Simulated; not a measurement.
**All-electron card of ThSb2**

```yaml
crystal:
  lattice:
    - [4.35300, 0.00000, 0.00000]
    - [0.00000, 4.35300, 0.00000]
    - [0.00000, 0.00000, 9.17200]
  atoms:
    - { symbol: Th, position: [0.00000, 0.50000, 0.27500] }
    - { symbol: Th, position: [0.50000, 0.00000, 0.72500] }
    - { symbol: Sb, position: [0.00000, 0.00000, 0.00000] }
    - { symbol: Sb, position: [0.50000, 0.50000, 0.00000] }
    - { symbol: Sb, position: [0.00000, 0.50000, 0.63700] }
    - { symbol: Sb, position: [0.50000, 0.00000, 0.36300] }
```

Atoms are numbered in the order listed.

The conventional cell has a = 4.353 Å, b = 4.353 Å, c = 9.172 Å, α = 90.00°, β = 90.00°, γ = 90.00°. Th (atom 1) has 9 Sb at 3.18 to 3.33 Å as nearest neighbours. Sb (atom 3) is surrounded by 4 Sb at 3.08 Å and 4 Th at 3.33 Å. Around Sb (atom 5) lie 5 Th at 3.18 to 3.32 Å.

The cell is COD entry 2310577, as deposited and not checked against the literature; nothing was relaxed.

No spin–orbit coupling, which matters for the heavy atoms here.

All numbers are computed: DFT, PBE, all-electron LAPW, scalar-relativistic; DFT, PBE, PAW with the program's default frozen-core files, scalar-relativistic.

For LAPW: a Γ-centred 8×8×4 k mesh, Fermi–Dirac smearing of 0.05 eV, basis error target 1 meV/atom, no spin polarisation. PAW takes a cutoff of 420 eV at this cell. The runs share mesh, smearing and spin set-up. Values come from LAPW unless marked.

```json
{
  "Pressure at this cell": "2.46 GPa",
  "Band gap": "none: bands cross the Fermi level, a metal",
  "Stress xx, yy, zz (compression positive)": "3.30, 3.30, 0.77 GPa",
  "Largest force": "0.191 eV/Å on Sb6",
  "Density of states at the Fermi level (0.2 eV bin)": "2.17 states/eV per cell",
  "Löwdin charges (with 0.15 e of the cell spilling out of the atomic basis, so their sizes and signs hang on that basis)": "Th1 0.10, Sb3 0.09, Sb5 -0.11 e",
  "Bader charges (from the PAW run)": "Th1 +1.59, Sb3 -0.50, Sb5 -1.09 e",
  "Volume per atom": "28.97 Å³"
}
```

Of two timed runs behind this (inputs of 6 atoms), the shorter needed 47 s of wall time and the longer 3 min, on 2 threads (processor not recorded). The program was a development build.
